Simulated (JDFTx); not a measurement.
# AgBr: equation of state with RPBE

Crystal: AgBr.

```
Ag Br
1.0
     0.00000    2.87015    2.87015
     2.87015    0.00000    2.87015
     2.87015    2.87015    0.00000
Ag Br
1 1
Direct
  0.00000 0.00000 0.00000
  0.50000 0.50000 0.50000
```

```yaml
Program: JDFTx 1.7.0 (patched build)
Task: equation of state
Functional: RPBE
Potentials_or_basis: PseudoDojo-SR-PBE-0.5-standard with smoothed tails
Cutoff: 1116 eV
Density_cutoff: 8925 eV
k_mesh: 8 × 8 × 8
Occupations: fermi-dirac, width 0.05 eV
Spin: no spin polarisation
Local_potential_set_to_-Z/r_beyond: 6 bohr
Bands: 19
Density_cutoff_over_wavefunction_cutoff: 8
Max_SCF_steps: 100
SCF_threshold_on_the_energy: 1e-09 Ha
Solver_of_the_electrons: scf
```

* Equilibrium volume: 26.86 Å³/atom (rough: see the caveat)
* Bulk modulus: 28 GPa (rough)

Energy against volume, from the lowest point:
```csv
volume (Å³/atom),energy (meV/atom)
22.225,92.40
22.698,68.41
23.171,48.40
23.644,31.91
24.116,18.58
24.589,8.03
25.062,0.00
```

Caveat: the minimum lies near or beyond the end of the volumes run; the potentials were made for another functional, which shifts forces and pressure.
